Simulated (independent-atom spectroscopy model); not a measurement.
Simulated survey. Each area is atoms × Dirac-Hartree-Slater cross section × dipole angular factor (unpolarised light) × TPP-2M mean free path, with flat transmission and tabulated elemental binding energies, so there are no chemical shifts. The TPP-2M gap parameter is set to 0, which shortens the paths if the solid is an insulator. At this photon energy non-dipole terms are ignored and TPP-2M is extrapolated. Listed are full shells bound by more than 14 eV, with kinetic energy above 150 eV and area above 1 % of the strongest (a doublet is listed only if both partners pass the cuts on binding and kinetic energy, and then whole if its stronger partner passes 1 %); Auger lines and the 2s levels of N, O and F are left out, and shallow levels are bands in real solids. Conditions: photon energy 5414.7 eV, 45° between source and analyser; density 6.045 g/cm³.

Q: Every element of the compound shows at least one peak. Which elements are present, and in what ratio?

```csv
binding energy (eV),relative intensity
14.8,1.3
17.0,0.78
32.1,2.8
33.3,2.0
63.9,4.5
89.9,4.6
92.6,3.3
95.6,12.4
109.8,2.0
153.2,4.9
178.6,9.2
192.0,5.2
253.5,5.1
405.2,6.3
411.9,4.4
528.2,18.2
537.5,12.9
618.4,15.9
652.6,8.8
766.4,39.0
772.0,8.9
780.5,23.4
795.7,16.7
812.7,21.7
940.0,20.2
1063.0,38.8
1137.0,21.5
1293.0,18.0
3538.0,52.9
3727.0,27.3
4018.0,15.9
4132.0,100.0
4380.0,47.9
4698.0,21.3
```

In this model the signal per atom, relative to the largest, is 0.490 for the peak at 1063.0, 0.945 for the peak at 4132.0, 1.00 for the peak at 3538.0.

A: Ba₃Cd₂Sb₄. Assignments: 14.8 Ba 5p3/2, 17.0 Ba 5p1/2, 32.1 Sb 4d5/2, 33.3 Sb 4d3/2, 63.9 Cd 4p, 89.9 Ba 4d5/2, 92.6 Ba 4d3/2, 95.6 Sb 4p, 109.8 Cd 4s, 153.2 Sb 4s, 178.6 Ba 4p3/2, 192.0 Ba 4p1/2, 253.5 Ba 4s, 405.2 Cd 3d5/2, 411.9 Cd 3d3/2, 528.2 Sb 3d5/2, 537.5 Sb 3d3/2, 618.4 Cd 3p3/2, 652.6 Cd 3p1/2, 766.4 Sb 3p3/2, 772.0 Cd 3s, 780.5 Ba 3d5/2, 795.7 Ba 3d3/2, 812.7 Sb 3p1/2, 940.0 Sb 3s, 1063.0 Ba 3p3/2, 1137.0 Ba 3p1/2, 1293.0 Ba 3s, 3538.0 Cd 2p3/2, 3727.0 Cd 2p1/2, 4018.0 Cd 2s, 4132.0 Sb 2p3/2, 4380.0 Sb 2p1/2, 4698.0 Sb 2s. Intensity over signal per atom gives Ba 38.8/0.490 ≈ 79, Sb 100.0/0.945 ≈ 110, Cd 52.9/1.00 ≈ 53, in the ratio 3 : 4 : 2.
